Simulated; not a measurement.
# CsCl: energy along a strain

CsCl, Fm-3m, a = 7.014 Å. This isn't the usual stable structure of the compound. The program: r2SCAN, PAW, 500 eV, Γ-centred 6×6×6 mesh on 2 atoms, Gaussian smearing 0.05 eV; no spin polarisation. Cell vectors (Å): 0.000 3.507 3.507; 3.507 0.000 3.507; 3.507 3.507 0.000. The cell is strained by x per cent times the pattern (0 0 1 0 0 0) in the order xx yy zz yz xz xy (engineering shears), with fractional coordinates held. y is the free energy over the start, V0 = 43.130 Å³/atom.

```tsv
x (%)	y (meV/atom)
-6.00	21.04
-4.50	?
-3.00	4.30
-1.50	0.90
0.00	0.00
1.50	1.11
3.00	3.81
4.50	7.77
5.25	10.12
6.00	12.68
```

**Question.** Fit y = c1 x + c2 x² + c3 x³ to the other rows, get the stiffness along the pattern, and predict the missing energy.

**Answer.** Least squares on the rows shown. y = 0.10636 x + 0.46609 x² − 0.022439 x³. The clamped-ion stiffness p·C·p = 2 × 4.661 eV × 160.2 / 43.130 Å³ = 35 GPa, which is C33 in these axes (C11 of the cubic crystal); c1 is there for the stress left in the start, which by itself gives a slope of 0.12 meV/atom per %. With a term in x⁴ added, the coefficient of x² becomes 0.4455, 4 % less, which shows how far this figure hangs on the form. At x = -4.50 the fit asked for gives 11.00 meV/atom. The run gave 10.78 meV/atom, so the fit is 0.22 meV/atom too high, 1 % of the span of the series, against an rms of 0.10 meV/atom on the fitted rows. With a term in x⁴ added, a fit to the same known rows predicts 10.80 meV/atom, so most of the miss is curvature that the known rows already hold.

Timing: 9 of the runs behind this (r2SCAN single point; inputs of 2 atoms) took 4 to 7 s of wall time each (median 6.7 s), on one thread (processor not recorded). The program was a development build.
